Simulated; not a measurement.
**Eu across functionals**

```
Eu
1.0
    -2.27550    2.27550    2.27550
     2.27550   -2.27550    2.27550
     2.27550    2.27550   -2.27550
Eu
1
Direct
  0.00000 0.00000 0.00000
```

The conventional cell has a = 4.551 Å, b = 4.551 Å, c = 4.551 Å, α = 90.00°, β = 90.00°, γ = 90.00°. Eu (atom 1) has 8 Eu at 3.94 Å as nearest neighbours.

The cell is a measured one (Crystallography Open Database entry 9008534); the temperature and pressure of the measurement aren't taken into account, and nothing was relaxed.

Semilocal functionals without a Hubbard term describe localised f shells poorly; where the shell is localised, the real material differs.

Other magnetic orders may lie lower; this is the state that the run reached.

No spin–orbit coupling, which matters for the heavy atoms here.

One fixed cell is solved with several functionals by LAPW (all electrons), scalar-relativistically. A positive pressure means that the functional wants a larger cell.

Numerical set-up: a Γ-centred 11×11×11 k mesh, Fermi–Dirac smearing of 0.03 eV, basis error target 0.5 meV/atom, spin-polarised from start moments Eu 7 μB.

**Question.** One of the runs gave P (GPa) = -0.81, spin moment on Eu (μB) = 7.50, lowest spin-up level at Γ above −25 eV, from the valence-band top or, without a gap, the Fermi level (eV) = -21.15. Which setting was it?
A. PBEsol
B. LDA
C. PBE
D. r²SCAN

**Answer.** D. The full set:
```csv
setting,P (GPa),spin moment on Eu (μB),"lowest spin-up level at Γ above −25 eV, from the valence-band top or, without a gap, the Fermi level (eV)"
PBE,-1.22,7.13,-20.31
LDA,-3.36,7.11,-20.24
PBEsol,-2.29,7.14,-20.28
r²SCAN,-0.81,7.50,-21.15
```

Cost: 4 timed runs behind this took 15 to 33 s of wall time each, on one thread (processor not recorded). Launch command of the longest: `dft run input.yaml --threads 1 --pin off --max-ram 3072MiB --backend cpu --events-out ev --progress --plain --runs-dir out`. The program was a development build.
